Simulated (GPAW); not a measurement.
Crystal: C.

```
C
1.0
     2.52210    0.00000    0.00000
    -1.26105    2.18420    0.00000
     0.00000    0.00000    8.23710
C
8
Direct
  0.66667 0.33333 0.84375
  0.33333 0.66667 0.34375
  0.66667 0.33333 0.65625
  0.33333 0.66667 0.15625
  0.00000 0.00000 0.90625
  0.00000 0.00000 0.40625
  0.00000 0.00000 0.59375
  0.00000 0.00000 0.09375
```

This is a hexagonal form of diamond, not graphite.

* Program: GPAW 26.7.0
* Task: relaxation of cell and atoms
* Functional: rSCAN
* Dispersion: D3(BJ)
* Potentials or basis: GPAW PAW data sets (gpaw-data 1.2.1)
* Cutoff: 800 eV
* Basis: pw
* k mesh: 7 × 7 × 2
* Occupations: fermi-dirac, width 0.05 eV
* Spin: no spin polarisation

At the start: pressure -7.6 GPa; volume 5.67 Å³/atom.

How do energy, volume and symmetry change on relaxing?

Over 7 steps the energy falls by 4.4 meV/atom and the volume is 5.57 Å³/atom (-1.7 %); space group P6_3/mmc (No. 194, to 0.05 Å).

Step by step:
| step | energy change (eV) | largest force (eV/Å) | pressure (GPa) | volume (Å³) |
| --- | --- | --- | --- | --- |
| 1 | 0.0000 | 0.3589 | -7.57 | 45.38 |
| 2 | -0.0132 | 0.0974 | -6.98 | 45.31 |
| 3 | -0.0202 | 0.1019 | -5.77 | 45.19 |
| 4 | -0.0262 | 0.1805 | -4.08 | 45.02 |
| 5 | -0.0329 | 0.1814 | -1.10 | 44.72 |
| 6 | -0.0348 | 0.0760 | 0.17 | 44.59 |
| 7 | -0.0351 | 0.0087 | 0.21 | 44.59 |

Final structure:
```
C
1.0
     2.49911    0.00000    0.00000
    -1.24956    2.16430    0.00000
     0.00000    0.00000    8.24350
C
8
Direct
  0.66667 0.33333 0.84452
  0.33333 0.66667 0.34452
  0.66667 0.33333 0.65548
  0.33333 0.66667 0.15548
  0.00000 0.00000 0.90709
  0.00000 0.00000 0.40709
  0.00000 0.00000 0.59291
  0.00000 0.00000 0.09291
```

Caveat: the k mesh is coarse; the real-space grid changes only in steps as the cell moves; the PAW data sets were made with another functional, which shifts forces and pressure a little.

Timing: the rSCAN+D3(BJ) cell relaxation behind this (8 atoms in its input) took 11 min of wall time on one thread of Arm Neoverse V1. The host was shared, so the time is rough.
